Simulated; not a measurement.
YbSe:

```
Yb Se
1.0
     0.00000    2.93350    2.93350
     2.93350    0.00000    2.93350
     2.93350    2.93350    0.00000
Yb Se
1 1
Direct
  0.00000 0.00000 0.00000
  0.50000 0.50000 0.50000
```

Base run:

```yaml
Program: an electronic-structure code
Functional: r2SCAN
Potentials_or_basis: built-in PAW
Cutoff: "500 eV (not typed: the program's choice for these potentials)"
k_mesh: 8 × 8 × 8
Occupations: fermi-dirac, width 0.05 eV
Spin: collinear spin, ferromagnetic start
Starting_moments: "[1.0, 0.0] μB"
Hubbard_terms: Yb f U = 2 eV
```

Its results: band gap on the k mesh none (metal or under the smearing width); pressure 0.1 GPa; net moment 0.00 μB per cell.

Question: After a change of settings the same cell gave: band gap on the k mesh 1.18 eV, indirect (least direct gap 1.61 eV); pressure 1.6 GPa; net moment 0.00 μB per cell. Which change was it?
A. hubbard terms from Yb f U = 2 eV to Yb f U = 6 eV
B. hubbard terms from Yb f U = 2 eV to Yb f U = 3 eV
C. hubbard terms from Yb f U = 2 eV to none; hubbard projectors from ortho-atomic (the default) to none

Answer: A.

Caveats: the magnetic or orbital state may not be the lowest; spin-orbit coupling is left out, which moves the levels of the heavy elements; the PAW data sets come from PBE, with cores solved anew for the run's functional, which leaves a small shift of forces and pressure; the density of states is complete only up to the lowest level of the last band computed; the starting moments weren't kept.

Time and hardware: 8 timed runs behind this (inputs of 2 atoms) took 8.2 to 12 s of wall time each (median 11 s), on 2 threads of Intel Xeon 6975P-C (Granite Rapids). Launch command: `dft run input.yaml --threads 2 --pin off --max-ram 5632MiB --backend cpu --events-out ev --progress --plain --runs-dir out`. The hosts were shared, and the program was a development build.
